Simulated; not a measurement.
## Structures of In$_{3}$GaN$_{4}$: which is lowest?

Plane-wave DFT with scalar-relativistic PAW potentials, cutoff 420 eV, Γ-centred meshes chosen by cell and gap, Gaussian smearing with energies taken to zero width. Every cell was relaxed (cell and atoms) in a run of its own, within the symmetry of its start. Functional: PBEsol.

Relaxed structures (starts from databases or built by putting these elements on another compound's sites):
A. P3m1, 8 atoms in the computed cell, a = 3.447 Å, c = 11.235 Å; sites (symmetry × multiplicity) In 3m. × 1 + 3m. × 1 + 3m. × 1, Ga 3m. × 1, N 3m. × 1 + 3m. × 1 + 3m. × 1 + 3m. × 1; start: database
B. Pm, 8 atoms in the computed cell, a = 5.584 Å, b = 3.439 Å, c = 5.989 Å, β = 90.1°; sites (symmetry × multiplicity) In m × 1 + m × 1 + m × 1, Ga m × 1, N m × 1 + m × 1 + m × 1 + m × 1; start: built

Question: Rank them by energy. Could pressure change the order?

Answer:
```csv
structure,group,E − E(lowest) (meV/atom),V (Å³/atom),gap on mesh (eV)
B,Pm,0.0,14.37,0.00
A,P3m1,19.2,14.45,0.00
```

B is lowest, 19 meV/atom under A. The lowest is also the densest of these, so pressure wouldn't bring one of the others in at first order. Other structures may lie lower than all of these, and vibrations aren't counted.

Time and hardware: of two timed runs behind this (PBEsol cell relaxation; inputs of 8 atoms), the shorter took 19 s of wall time and the longer 2 min, on 2 threads of AMD EPYC 9R45 (Zen 5) or Intel Xeon Platinum 8488C (Sapphire Rapids). The hosts were shared with other jobs. The program was a development build.
